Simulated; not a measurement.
Input, command and steps of a relaxation.

```yaml
crystal:
  lattice:
    - [3.6923524935, 0.0, 0.0]
    - [0.0, 3.6923524935, 0.0]
    - [0.0, 0.0, 7.7566735733]
  atoms:
    - { symbol: Hf, position: [0.0, 0.5, 0.2764493799] }
    - { symbol: Hf, position: [0.5, 0.0, 0.7235506201] }
    - { symbol: Ge, position: [0.0, 0.0, 0.0] }
    - { symbol: Ge, position: [0.5, 0.5, 0.0] }
    - { symbol: S, position: [0.0, 0.5, 0.6197929995] }
    - { symbol: S, position: [0.5, 0.0, 0.3802070005] }
basis:
  ecutwfc: 420
kpoints:
  mp_grid: { grid: [10, 10, 6] }
hamiltonian:
  xc: pbesol
scf:
  occupations: { method: gaussian, width: 0.1 }
output:
  forces: true
  stress: true
  eigenvalues: true
relax:
  adjacent_minimum: "off"
  f_tol: 0.008
  max_steps: 40
  cell: { stress_tol: 0.015, fix: [a, b, gamma] }
```

```bash
dft run input.yaml --threads 1 --pin off --max-ram 2560MiB --backend cpu --events-out ev --progress --plain --runs-dir out
```

Theory: DFT PBEsol, scalar-relativistic, plane waves, PAW.

Of 5 frames 4 are shown, positions in Å and forces in eV/Å; the SCF threshold varies from step to step. Steps run on the plane waves of an earlier cell, with a Pulay correction in the pressure. The basis is chosen afresh for the last frame, the zero of the energies, and at times for earlier ones too; energy and pressure can step there, also at an unchanged geometry. Where two frames share a geometry here, they differ by under 2 meV/atom and 0.3 GPa. The mark taken_back stands on steps that the optimiser undid.

```xyz
6
Lattice="3.6924 0.0000 0.0000 0.0000 3.6924 0.0000 0.0000 0.0000 7.7567" Properties=species:S:1:pos:R:3:forces:R:3 pbc="T T T" step=1 free_energy_over_end_meV_per_atom=0.19 pressure_GPa=-4.60
Hf    0.0000    1.8462    2.1443    0.0000    0.0000    0.0518
Hf    1.8462    0.0000    5.6123    0.0000    0.0000   -0.0518
Ge    0.0000    0.0000    0.0000    0.0000    0.0000    0.0000
Ge    1.8462    1.8462    0.0000    0.0000    0.0000    0.0000
S     0.0000    1.8462    4.8075    0.0000    0.0000    0.0529
S     1.8462    0.0000    2.9491    0.0000    0.0000   -0.0529
6
Lattice="3.6924 0.0000 0.0000 0.0000 3.6924 0.0000 0.0000 0.0000 7.8069" Properties=species:S:1:pos:R:3:forces:R:3 pbc="T T T" step=2 free_energy_over_end_meV_per_atom=0.53 pressure_GPa=-5.52 taken_back
Hf    0.0000    1.8462    2.1697    0.0000    0.0000   -0.1505
Hf    1.8462    0.0000    5.6373    0.0000    0.0000    0.1505
Ge    0.0000    0.0000    0.0000    0.0000    0.0000    0.0000
Ge    1.8462    1.8462    0.0000    0.0000    0.0000    0.0000
S     0.0000    1.8462    4.8451    0.0000    0.0000   -0.0449
S     1.8462    0.0000    2.9619    0.0000    0.0000    0.0449
6
Lattice="3.6924 0.0000 0.0000 0.0000 3.6924 0.0000 0.0000 0.0000 7.7777" Properties=species:S:1:pos:R:3:forces:R:3 pbc="T T T" step=3 free_energy_over_end_meV_per_atom=0.01 pressure_GPa=-4.99
Hf    0.0000    1.8462    2.1530    0.0000    0.0000   -0.0085
Hf    1.8462    0.0000    5.6246    0.0000    0.0000    0.0085
Ge    0.0000    0.0000    0.0000    0.0000    0.0000    0.0000
Ge    1.8462    1.8462    0.0000    0.0000    0.0000    0.0000
S     0.0000    1.8462    4.8242    0.0000    0.0000    0.0008
S     1.8462    0.0000    2.9535    0.0000    0.0000   -0.0008
6
Lattice="3.6924 0.0000 0.0000 0.0000 3.6924 0.0000 0.0000 0.0000 7.7783" Properties=species:S:1:pos:R:3:forces:R:3 pbc="T T T" step=5 free_energy_over_end_meV_per_atom=0.00 pressure_GPa=-4.99
Hf    0.0000    1.8462    2.1527    0.0000    0.0000   -0.0008
Hf    1.8462    0.0000    5.6256    0.0000    0.0000    0.0008
Ge    0.0000    0.0000    0.0000    0.0000    0.0000    0.0000
Ge    1.8462    1.8462    0.0000    0.0000    0.0000    0.0000
S     0.0000    1.8462    4.8244    0.0000    0.0000    0.0021
S     1.8462    0.0000    2.9539    0.0000    0.0000   -0.0021
```

Time: 110 s on 1 thread of Intel(R) Xeon(R) Platinum 8488C (Sapphire Rapids), on a shared host, peak memory 0.71 GiB.

Spin–orbit coupling is left out, which can shift energies with elements as heavy as these.